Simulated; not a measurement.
Debugging a frozen displacement of one atom of BaF2, space group Fm-3m (unnamed code through its Python package).

`push.py`
```python
# -*- coding: utf-8 -*-
import dft
import numpy as np

ECUT = 120
FUNCTIONAL = "lda"
OCCUPATIONS = "fermi_dirac"
SMEARING_WIDTH = 0.05
MESH = (6, 6, 6)
MAX_ITERATIONS = 55

lattice = dft.Lattice.of(
    [0.0, 3.10005, 3.10005],
    [3.10005, 0.0, 3.10005],
    [3.10005, 3.10005, 0.0],
)
sites = [
    ("Ba", [0.0, 0.0, 0.0]),
    ("F", [0.25, 0.25, 0.25]),
    ("F", [0.75, 0.75, 0.75]),
]
cell = dft.Crystal(lattice=lattice)
for symbol, position in sites:
    cell = cell.atom(symbol, position)

inverse = np.linalg.inv(np.array(cell.lattice.vectors))
home = np.array(cell.sites[0].position)
values = np.linspace(-0.02, 0.02, 5)
energies, pulls = [], []
for shift in values:
    moved = cell.move(0, to=home + shift * inverse[1])
    job = (
        moved.calculation()
        .basis(ECUT)
        .pseudopotentials("paw")
        .functional(FUNCTIONAL)
        .occupations(OCCUPATIONS, width=SMEARING_WIDTH)
        .kpoints(mesh=MESH)
        .scf(max_iterations=MAX_ITERATIONS)
        .forces()
    )
    rep = job.run(threads=1, pin="off").report
    energies.append(rep["free_energy_ev"])
    pulls.append(rep["forces_ev_ang"][0][1])

print("shift (A)   dE (eV)   force along y (eV/A)")
for shift, e, f in zip(values, energies, pulls):
    print(f"{shift:8.3f} {e - energies[2]:10.5f} {f:12.4f}")
print(f"stiffness from energies {2 * np.polyfit(values, energies, 2)[0]:.3f}, from forces {-np.polyfit(values, pulls, 1)[0]:.3f} eV/A^2")
```

`python push.py` gives:
```text
DeckWarning: basis.ecutwfc = 120 eV is below the records' recommended 420 eV, and the density's cutoff is lower with it unless basis.ecutrho_ratio is high enough to keep the records' density cutoff: compare with a run at a higher cutoff
shift (A)   dE (eV)   force along y (eV/A)
  -0.020    0.00337       0.3365
  -0.010    0.00084       0.1684
   0.000    0.00000      -0.0000
   0.010    0.00084      -0.1684
   0.020    0.00337      -0.3365
stiffness from energies 16.835, from forces 16.830 eV/A^2
```
(Warnings from the package without file and line.)

The script ran to its end, but the result can't be trusted. Why?

The fault: the plane-wave cutoff is far below what the potentials need. The correction:

```diff
--- before
+++ after
@@ -4,3 +4,3 @@
 
-ECUT = 120
+ECUT = 420
 FUNCTIONAL = "lda"
```

With that change:

`python push.py` gives:
```text
shift (A)   dE (eV)   force along y (eV/A)
  -0.020    0.00056       0.0562
  -0.010    0.00014       0.0281
   0.000    0.00000       0.0000
   0.010    0.00014      -0.0281
   0.020    0.00056      -0.0562
stiffness from energies 2.813, from forces 2.812 eV/A^2
```

The structure is a deposited one; some such entries were measured under pressure or heat, so a shift against it needn't be the functional's error alone. All periodic images of the atom move with it, so the curvature is one diagonal element of the zone-centre force constants and no normal mode; a positive value doesn't exclude soft modes in which several atoms move. Hardware and time: 13 s on 1 thread of Intel(R) Xeon(R) Processor @ 2.30GHz (shared host), peak memory 0.52 GiB.
